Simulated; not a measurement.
**YB6: properties at the relaxed cell**

An exercise on one series of results from a longer session: the logs are not shown, and one member is left open.

The COD entry's cell or inner coordinates are ideal or old and differ from later refinements, so a difference from it is no clean test against experiment.

Method: DFT PBE, scalar-relativistic, plane waves, PAW.

2 further runs of the same task are left out: 2 set aside as unsound or not needed.

## The starting structure

Symmetry: Pm-3m, No. 221, cubic system. Conventional cell: a = 4.098 Å, b = 4.098 Å, c = 4.098 Å, α = 90.00°, β = 90.00°, γ = 90.00°. Around Y (site symmetry m-3m) lie 24 B at 3.01 Å. B (site symmetry 4mm) is surrounded by 5 B at 1.63 to 1.74 Å.

Coordinates:

```cif
data_structure
_symmetry_space_group_name_H-M 'P 1'
_symmetry_Int_Tables_number 1
_cell_length_a 4.0978
_cell_length_b 4.0978
_cell_length_c 4.0978
_cell_angle_alpha 90.000
_cell_angle_beta 90.000
_cell_angle_gamma 90.000
_cell_volume 68.81
loop_
_atom_site_label
_atom_site_type_symbol
_atom_site_fract_x
_atom_site_fract_y
_atom_site_fract_z
_atom_site_occupancy
Y1 Y 0.00000 0.00000 0.00000 1
B1 B 0.19891 0.50000 0.50000 1
B2 B 0.50000 0.19891 0.50000 1
B3 B 0.80109 0.50000 0.50000 1
B4 B 0.50000 0.80109 0.50000 1
B5 B 0.50000 0.50000 0.19891 1
B6 B 0.50000 0.50000 0.80109 1
```

This cell was relaxed beforehand with the same method: volume 9.83 Å³/atom, gap on the mesh none (metal).

The first run:

Input file input.yaml:

```yaml
crystal:
  lattice:
    - [4.0977642473, 0.0, 0.0]
    - [0.0, 4.0977642473, 0.0]
    - [0.0, 0.0, 4.0977642473]
  atoms:
    - { symbol: "Y", position: [0.0, 0.0, 0.0] }
    - { symbol: B, position: [0.1989100792, 0.5, 0.5] }
    - { symbol: B, position: [0.5, 0.1989100792, 0.5] }
    - { symbol: B, position: [0.8010899208, 0.5, 0.5] }
    - { symbol: B, position: [0.5, 0.8010899208, 0.5] }
    - { symbol: B, position: [0.5, 0.5, 0.1989100792] }
    - { symbol: B, position: [0.5, 0.5, 0.8010899208] }
basis:
  ecutwfc: 420
kpoints:
  mp_grid: { grid: [10, 10, 10] }
hamiltonian:
  xc: pbesol
scf:
  occupations: { method: gaussian, width: 0.1 }
output:
  forces: true
  stress: true
  eigenvalues: true
relax:
  adjacent_minimum: "off"
  f_tol: 0.005
  max_steps: 50
  cell: { stress_tol: 0.05 }
```

On the command line:

```bash
$ dft run input.yaml --threads 2 --pin off --max-ram 5120MiB --backend cpu --events-out ev --progress --plain --runs-dir out
```

Steps of the session up to this table: The cell under PBEsol; Relaxing with PBE+D3(BJ); Relaxing with LDA; The cell under r2SCAN.

One table of the session follows, with a row left open; its other results are not shown here.

It belongs to the step «One structure, several functionals». 

```
functional  a (Å)  b (Å)  c (Å)  volume (Å³/atom)
       PBE  4.098  4.098  4.098              9.83
    PBEsol      ?      ?      ?                 ?
PBE+D3(BJ)  4.067  4.067  4.067              9.61
       LDA  4.041  4.041  4.041              9.43
    r2SCAN  4.089  4.089  4.089              9.77
```

Estimate the missing values for PBEsol.

As computed: a (Å): 4.076; b (Å): 4.076; c (Å): 4.076; volume (Å³/atom): 9.67. In the column «a (Å)» it lies between PBE+D3(BJ) (4.067) and r2SCAN (4.089).

Wall times with 7 atoms in the input, where recorded: PBE cell relaxation, 12 s; PBEsol cell relaxation, 14 s; PBE+D3(BJ) cell relaxation, 16 s; LDA cell relaxation, 20 s; r2SCAN cell relaxation, 28 s. They ran on 2 threads of Arm Neoverse V1. Each time covers all that its run computed. The hosts were shared, and the program was a development build.
